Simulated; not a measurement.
Calculated Na-23 NMR of the central transition for NaYF4

Cell: a computed structure from the Materials Project (it need not be an observed phase).

Space group P-6 (No. 174); a = 5.9646, c = 6.9758 Å, γ = 120.00°.

```csv
site,Wyckoff,site symmetry,x,y,z
Na1,2g,3..,0.0000,0.0000,0.7850
Na3,1c,-6..,0.3333,0.6667,0.0000
Y4,2i,3..,0.6667,0.3333,0.2461
Y6,1d,-6..,0.3333,0.6667,0.5000
F7,3k,m..,0.9112,0.3017,0.5000
F8,3j,m..,0.8942,0.2754,0.0000
F11,6l,1,0.0753,0.6766,0.2627
```

One atom of each set is listed.

The numbers come from a DFT calculation (PBE, plane waves and PAW, scalar-relativistic, 420 eV cutoff, Γ-centred 4×4×3 k-points, Fermi–Dirac smearing 0.02 eV).

Na-23 has I = 3/2 and Q = 104.0 mb (Pyykkö 2018); at 9.4 T its Larmor frequency is ν₀ = 105.9 MHz. Only the quadrupole interaction is simulated: positions count from each site's isotropic chemical shift, and J coupling is left out, as are shift anisotropy and dipolar coupling, which fast spinning averages.

Problem. Give C_Q, η, the quadrupolar product P_Q = |C_Q|(1 + η²/3)^½, the second-order isotropic shift and the breadth of the pattern (fast magic-angle spinning) for each Na site.

Solution. 

| site | first shell | C_Q (MHz) | η | P_Q (MHz) | δ_QIS (ppm) | breadth (kHz) |
| --- | --- | --- | --- | --- | --- | --- |
| Na1 | 6 F at 2.21–2.53 Å; also 3 F at 2.90 Å | 4.12 | 0.00 | 4.12 | -37.8 | 8.58 |
| Na3 | 9 F at 2.41–2.49 Å | -0.875 | 0.00 | 0.875 | -1.71 | 0.388 |

δ_QIS = −(ν_Q²/30ν₀²)[I(I+1) − 3/4](1 + η²/3) × 10⁶ ppm with ν_Q = 3|C_Q|/[2I(2I−1)]; it falls as 1/B₀² in ppm, and the breadth as 1/B₀ in kHz.

An axis of threefold or higher order runs through Na1 and Na3, so V_zz lies along it and η is zero.

Run time: the run behind this (18 atoms in its input) took 22 s (wall time) on one thread of Intel Xeon Platinum 8488C (Sapphire Rapids). The command was `dft run input.yaml --threads 1 --pin off --max-ram 2560MiB --backend cpu --events-out ev --progress --plain --runs-dir out`. The host was shared with other jobs. The program was a development build.
